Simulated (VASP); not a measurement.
# TiRu (Pm-3m) in VASP: electric field gradients with PBE

Aim: the electric field gradients of TiRu with PBE.

All numbers are computed with VASP 6.6.1; they aren't measurements. Logs are shortened: lines on timing, memory, paths and dates and some standing lists are left out, and cuts for length are marked.

### Step 1. The undisturbed crystal

It takes space group Pm-3m (No. 221, cubic). Conventional cell: a = 3.067 Å, b = 3.067 Å, c = 3.067 Å, α = 90.00°, β = 90.00°, γ = 90.00°. Ti (site symmetry m-3m) has 8 Ru at 2.66 Å as nearest neighbours. Ru (site symmetry m-3m) has 8 Ti at 2.66 Å as nearest neighbours.

### Step 2. Electric field gradients, PBE (volume scaled by 1.02, PAW files)

Contents of INCAR:

```
SYSTEM = TiRu
PREC     = Accurate       ! precision mode
ENCUT    = 520            ! plane-wave cutoff, eV
EDIFF    = 1E-8           ! SCF threshold, eV
ISMEAR   = -1             ! smearing method
SIGMA    = 0.08           ! smearing width, eV
LREAL    = .False.        ! projectors in reciprocal space
LASPH    = .True.         ! aspherical terms in the spheres
NELM     = 100            ! most SCF steps
ALGO     = Normal         ! electronic algorithm
ISIF     = 2              ! what is computed and relaxed
LWAVE    = .False.        ! write WAVECAR
LCHARG   = .False.        ! write CHGCAR
GGA      = PE             ! functional
LEFG     = .True.       
NBANDS   = 20             ! bands
```

Contents of KPOINTS:

```
Automatic mesh
0
Gamma
  13 13 13
  0 0 0
```

Contents of POSCAR:

```
TiRu
1.0
    3.0873118502      0.0000000000      0.0000000000
    0.0000000000      3.0873118502      0.0000000000
    0.0000000000      0.0000000000      3.0873118502
Ti Ru
1 1
Direct
    0.5000000000      0.5000000000      0.5000000000
    0.0000000000      0.0000000000      0.0000000000
```

Potentials or basis: VASP PAW PBE potentials, release 64 (Ti_sv, Ru_pv).

On the command line:

```bash
cat potpaw_PBE.64/Ti_sv/POTCAR potpaw_PBE.64/Ru_pv/POTCAR > POTCAR
mpirun -np 1 vasp_std > vasp.out
```

OUTCAR:

```text
SYSTEM = TiRu
   PREC = Accurate
   ENCUT = 520
   EDIFF = 1E-8
   ISMEAR = -1
   LREAL = .False.
   LASPH = .True.
   NELM = 100
   ISIF = 2
   GGA = PE

 ion  position               nearest neighbor table
   1  0.500  0.500  0.500-   2 2.67   2 2.67   2 2.67   2 2.67   2 2.67   2 2.67   2 2.67   2 2.67

   2  0.000  0.000  0.000-   1 2.67   1 2.67   1 2.67   1 2.67   1 2.67   1 2.67   1 2.67   1 2.67

  LATTYP: Found a simple cubic cell.
 ALAT       =     3.0873118502

  Lattice vectors:

 A1 = (   3.0873118502,   0.0000000000,   0.0000000000)
 A2 = (   0.0000000000,   3.0873118502,   0.0000000000)
 A3 = (   0.0000000000,   0.0000000000,   3.0873118502)

Analysis of symmetry for initial positions (statically):
=====================================================================
 Subroutine PRICEL returns:
 Original cell was already a primitive cell.

 Routine SETGRP: Setting up the symmetry group for a
 simple cubic supercell.

 Subroutine GETGRP returns: Found 48 space group operations
 (whereof 48 operations were pure point group operations)
 out of a pool of 48 trial point group operations.

The static configuration has the point symmetry O_h .

Analysis of symmetry for dynamics (positions and initial velocities):
=====================================================================
 Subroutine PRICEL returns:
 Original cell was already a primitive cell.

 Routine SETGRP: Setting up the symmetry group for a
 simple cubic supercell.

 Subroutine GETGRP returns: Found 48 space group operations
 (whereof 48 operations were pure point group operations)
 out of a pool of 48 trial point group operations.

The dynamic configuration has the point symmetry O_h .

 Subroutine INISYM returns: Found 48 space group operations
 (whereof 48 operations are pure point group operations),
 and found     1 'primitive' translations

----------------------------------------------------------------------------------------

                                     Primitive cell

  volume of cell :      29.4267

  direct lattice vectors                    reciprocal lattice vectors
     3.087311850  0.000000000  0.000000000     0.323906378  0.000000000  0.000000000
     0.000000000  3.087311850  0.000000000     0.000000000  0.323906378  0.000000000
     0.000000000  0.000000000  3.087311850     0.000000000  0.000000000  0.323906378

  length of vectors
     3.087311850  3.087311850  3.087311850     0.323906378  0.323906378  0.323906378

  position of ions in fractional coordinates (direct lattice)
     0.500000000  0.500000000  0.500000000
     0.000000000  0.000000000  0.000000000

  ion indices of the primitive-cell ions
   primitive index   ion index
                 1           1
                 2           2

----------------------------------------------------------------------------------------

 KPOINTS: Automatic mesh

Automatic generation of k-mesh.
 Grid dimensions read from file:
 generate k-points for:   13   13   13

 Generating k-lattice:

  Cartesian coordinates                     Fractional coordinates (reciprocal lattice)
     0.024915875  0.000000000  0.000000000     0.076923077  0.000000000  0.000000000
     0.000000000  0.024915875  0.000000000     0.000000000  0.076923077  0.000000000
     0.000000000  0.000000000  0.024915875     0.000000000  0.000000000  0.076923077

  Length of vectors
     0.024915875  0.024915875  0.024915875

  Shift w.r.t. Gamma in fractional coordinates (k-lattice)
     0.000000000  0.000000000  0.000000000

 Subroutine IBZKPT returns following result:
 ===========================================

 Found     84 irreducible k-points:

 Following reciprocal coordinates:
            Coordinates               Weight
  0.000000  0.000000  0.000000      1.000000
  0.076923  0.000000  0.000000      6.000000
  0.153846  0.000000  0.000000      6.000000
  0.230769  0.000000  0.000000      6.000000
  0.307692  0.000000  0.000000      6.000000
  0.384615  0.000000  0.000000      6.000000
[... 16 lines left out ...]
  0.307692  0.307692  0.000000     12.000000
  0.384615  0.307692  0.000000     24.000000
 [... further k-points ...]
   k-points           NKPTS =     84   k-points in BZ     NKDIM =     84   number of bands    NBANDS=     20
   number of dos      NEDOS =    301   number of ions     NIONS =      2
   total plane-waves  NPLWV =  13824
   dimension x,y,z NGX =    24 NGY =   24 NGZ =   24
   dimension x,y,z NGXF=    48 NGYF=   48 NGZF=   48
   ions per type =               1   1
   NGX,Y,Z   is equivalent  to a cutoff of  12.92, 12.92, 12.92 a.u.
   NGXF,Y,Z  is equivalent  to a cutoff of  25.85, 25.85, 25.85 a.u.
 SYSTEM =  TiRu
   PREC   = accura    normal or accurate (medium, high low for compatibility)
   ISTART =      0    job   : 0-new  1-cont  2-samecut
   ICHARG =      2    charge: 1-file 2-atom 10-const
   ISPIN  =      1    spin polarized calculation?
   LNONCOLLINEAR =      F non collinear calculations
   LSORBIT =      F    spin-orbit coupling
   LASPH  =      T    aspherical Exc in radial PAW
   ENCUT  =  520.0 eV  38.22 Ry    6.18 a.u.   5.74  5.74  5.74*2*pi/ulx,y,z
   NELM   =    100;   NELMIN=  2; NELMDL= -5     # of ELM steps
   EDIFF  = 0.1E-07   stopping-criterion for ELM
   LREAL  =      F    real-space projection
   EDIFFG = 0.1E-06   stopping-criterion for IOM
   NSW    =      0    number of steps for IOM
   IBRION =     -1    ionic relax: 0-MD 1-quasi-New 2-CG
   NFREE  =      0    steps in history (QN), initial steepest desc. (CG)
   ISIF   =      2    stress and relaxation
   ISYM   =      2    0-nonsym 1-usesym 2-fastsym
   POTIM  = 0.5000    time-step for ionic-motion
   TEBEG  =    0.0;   TEEND  =   0.0 temperature during run
   PSTRESS=    0.0 pullay stress
   NELECT =      26.0000    total number of electrons
   NUPDOWN=      -1.0000    fix difference up-down
   EMIN   =  10.00;   EMAX   =-10.00  energy-range for DOS
   EFERMI =   0.00;   METHOD = LEGACY
   ISMEAR =    -1;   SIGMA  =   0.08  broadening in eV -4-tet -1-fermi 0-gaus
   EFERMI_NEDOS =   21; number of points for ismear=-14 and -15
   IALGO  =     38    algorithm
   IMIX   =      4    mixing-type and parameters
     AMIX     =   0.40;   BMIX     =  1.00
     AMIX_MAG =   1.60;   BMIX_MAG =  1.00
  volume/ion in A,a.u.               =      14.71        99.29
  Fermi-wavevector in a.u.,A,eV,Ry     =   1.570913  2.968595 33.576014  2.467767
  Thomas-Fermi vector in A             =   2.672575
   LORBIT       =      0    0 simple, 1 ext, 2 COOP (PROOUT), +10 PAW based schemes
   GGA     = PE    functional components
   LHFCALC =     F    Hartree Fock is set to
   AEXX    =    0.0000 exact exchange contribution
   IVDW    =     0    specifies the selected vdW correction
   LEPSILON=     F    determine dielectric tensor
   LRPA    =     F    only Hartree local field effects (RPA)
 non-spin polarized calculation
  energy-cutoff  :      520.00
  volume of cell :       29.43
 maximum number of plane-waves:       812
 NGX is ok and might be reduce to    24
   NGX = 11   NGY = 11   NGZ = 11

 number of electron      26.0000011 magnetization

 Free energy of the ion-electron system (eV)
  ---------------------------------------------------
  ext. energy  EPLUGINS =         0.00000000
  ---------------------------------------------------
  free energy    TOTEN  =       -18.57098610 eV

  energy without entropy =      -18.55819905  energy(sigma->0) =      -18.56459258

 E-fermi :  11.0035     XC(G=0): -12.9737

 val. band max:       11.0019074830   @ k =   0.4615   0.4615   0.0769
 cond. band min:      11.0171475855   @ k =   0.3077   0.0000   0.0000
 fundamental gap:      0.0152401025
 Fermi energy:        11.0034634514

 k-point     1 :       0.0000    0.0000    0.0000
  band No.  band energies     occupation
      1     -46.2661      2.00000
      2     -31.6775      2.00000
      3     -31.6775      2.00000
      4     -31.6775      2.00000
      5     -22.3836      2.00000
      6     -22.3836      2.00000
[... 12 lines left out ...]
     19      20.1812      0.00000
     20      20.1812      0.00000
[... 507 lines left out ...]
 k-point    24 :       0.3846    0.3077    0.0000
  band No.  band energies     occupation
      1     -46.2368      2.00000
      2     -31.7917      2.00000
      3     -31.7624      2.00000
      4     -31.6519      2.00000
      5     -22.5510      2.00000
      6     -22.5022      2.00000
[... 12 lines left out ...]
     19      15.5385      0.00000
     20      20.9014      0.00000

 [... further k-points ...]

------------------------ aborting loop because EDIFF is reached ----------------------------------------

  FORCE on cell =-STRESS in cart. coord.  units (eV):
  Direction    XX          YY          ZZ          XY          YZ          ZX
  --------------------------------------------------------------------------------------
  -------------------------------------------------------------------------------------
  Total       -0.2576182     -0.2576182     -0.2576182      0.0000000      0.0000000     -0.0000000
  in kB      -14.0263796    -14.0263796    -14.0263796      0.0000000      0.0000000     -0.0000000
  external PRESSURE =     -14.0263796 kB  Pullay stress =       0.0000000 kB

 VOLUME and BASIS-vectors are now :
 -----------------------------------------------------------------------------
  energy-cutoff  :      520.00
  volume of cell :       29.43
      direct lattice vectors                 reciprocal lattice vectors
     3.087311850  0.000000000  0.000000000     0.323906378  0.000000000  0.000000000
     0.000000000  3.087311850  0.000000000     0.000000000  0.323906378  0.000000000
     0.000000000  0.000000000  3.087311850     0.000000000  0.000000000  0.323906378

 POSITION                                       TOTAL-FORCE (eV/Angst)
 -----------------------------------------------------------------------------------
      1.54366      1.54366      1.54366         0.000000      0.000000      0.000000
      0.00000      0.00000      0.00000         0.000000      0.000000      0.000000
 -----------------------------------------------------------------------------------
    total drift:                                0.000000      0.000000     -0.000000

  FREE ENERGIE OF THE ION-ELECTRON SYSTEM (eV)
  ---------------------------------------------------
  free  energy   TOTEN  =       -18.5709861028 eV

  energy  without entropy=      -18.5581990476  energy(sigma->0) =      -18.56459258

 Electric field gradients (V/A^2)
---------------------------------------------------------------------
 ion       V_xx      V_yy      V_zz      V_xy      V_xz      V_yz
---------------------------------------------------------------------
   1      -0.000    -0.000     0.000     0.000    -0.000    -0.000
   2      -0.000    -0.000     0.000    -0.000    -0.000     0.000
---------------------------------------------------------------------

 Electric field gradients after diagonalization (V/A^2)
 (convention: |V_zz| > |V_xx| > |V_yy|)
----------------------------------------------------------------------
 ion       V_xx      V_yy      V_zz     asymmetry (V_yy - V_xx)/ V_zz
----------------------------------------------------------------------
   1      -0.000    -0.000     0.000       0.026
   2      -0.000     0.000    -0.000      -1.807
----------------------------------------------------------------------

           NMR quadrupolar parameters

 Cq : quadrupolar parameter    Cq=e*Q*V_zz/h
 eta: asymmetry parameters     (V_yy - V_xx)/ V_zz
 Q  : nuclear electric quadrupole moment in mb (millibarn)
----------------------------------------------------------------------
 ion       Cq(MHz)       eta       Q (mb)
----------------------------------------------------------------------
   1       0.000       0.026       1.000
   2      -0.000      -1.807       1.000
----------------------------------------------------------------------
```

It took 37 s on 1 thread of Intel Xeon Platinum 8488C (Sapphire Rapids), shared host; peak memory 0.17 GiB.

Results:

```yaml
Free_energy: -18.5710 eV
Pressure: -1.4 GPa
Band_gap_on_the_k_mesh: none (metal or under the smearing width)
```

Electric field gradients, principal values (V/Å²):
| atom | Vxx | Vyy | Vzz |
| --- | --- | --- | --- |
| 1 Ti | 0.000 | 0.000 | 0.000 |
| 2 Ru | 0.000 | 0.000 | 0.000 |
